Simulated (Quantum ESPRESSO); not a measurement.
**TiH: equation of state with PBE**

The system is TiH.

```
Ti H
1.0
     2.94749    0.00000    0.00000
     0.00000    2.94749    0.00000
     0.00000    0.00000    4.56814
Ti H
2 2
Direct
  0.00000 0.50000 0.00000
  0.50000 0.00000 0.50000
  0.00000 0.00000 0.75000
  0.00000 0.00000 0.25000
```

The cell comes from a database or a generator and needn't be the stable form of this composition.

```yaml
Program: Quantum ESPRESSO 7.5
Task: equation of state
Functional: PBE
Potentials_or_basis: SSSP 1.3 efficiency PBE
Cutoff: 816 eV
Density_cutoff: 6531 eV
k_mesh: 9 × 9 × 6
Occupations: fermi-dirac, width 0.05 eV
Spin: no spin polarisation
Mixing_beta: 0.5
Most_SCF_iterations: 120
SCF_threshold: 8e-10 Ry
```

```
Equilibrium volume                        : 10.00 Å³/atom
Bulk modulus at fixed shape and positions : 128 GPa
Pressure derivative of the bulk modulus   : 3.9
```

Energy against volume, from the lowest point:
```
volume (Å³/atom)  energy (meV/atom)
           9.326              20.26
           9.525               9.64
           9.723               3.01
           9.922               0.00
          10.120               0.27
          10.319               3.51
          10.517               9.46
```

All runs of the series together: 5 min on 1 thread of Arm Neoverse V1, with other jobs on the host.

Caveat: the cell was scaled at fixed shape and fractional positions, which overstates the stiffness of a crystal with free parameters, most of all of layers and chains.
